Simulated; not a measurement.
CaPd: strain energy, fitted

CaPd, Pm-3m, a = 3.538 Å. The structure is a Materials Project entry; whether it is the stable form wasn't checked. The program: PBE, PAW, 420 eV, Γ-centred 12×12×12 mesh on 2 atoms, Gaussian smearing 0.10 eV; no spin polarisation. Series: biaxial strain in the a-b plane, c and atoms relaxed; x is the strain in per cent. y is the free energy over the unstrained cell, V0 = 22.137 Å³/atom.

```
x (%) y (meV/atom)
 -4.5         24.37
 -3.0         11.34
 -1.5          2.71
  0.0          0.00
  1.5             ?
  3.0         10.48
  4.5         19.40
```

Fit y = c2 x² + c3 x³ to the other rows, turn c2 into a modulus, and predict the missing energy.

Least squares on the rows shown. y = 1.1027 x² − 0.026381 x³. In eV per unit strain² c2 is 11.03; M is the biaxial modulus (E = M V0 ε²): 11.03 × 160.2 / (22.137) = 80 GPa. With a term in x⁴ added, the coefficient of x² becomes 1.307, 18 % more, which shows how far this figure hangs on the form. At x = 1.5 the fit asked for gives 2.39 meV/atom. The run gave 2.71 meV/atom, so the fit is 0.32 meV/atom too low, within the rms miss on the fitted rows (0.71 meV/atom).

Wall-clock times with 2 atoms in the input, where recorded: PBE single point, 3.4 s; PBE cell relaxation (6 runs), 13 to 29 s each. They ran on one thread (processor not recorded). The times give a sense of scale, and aren't a controlled comparison. The program was a development build.
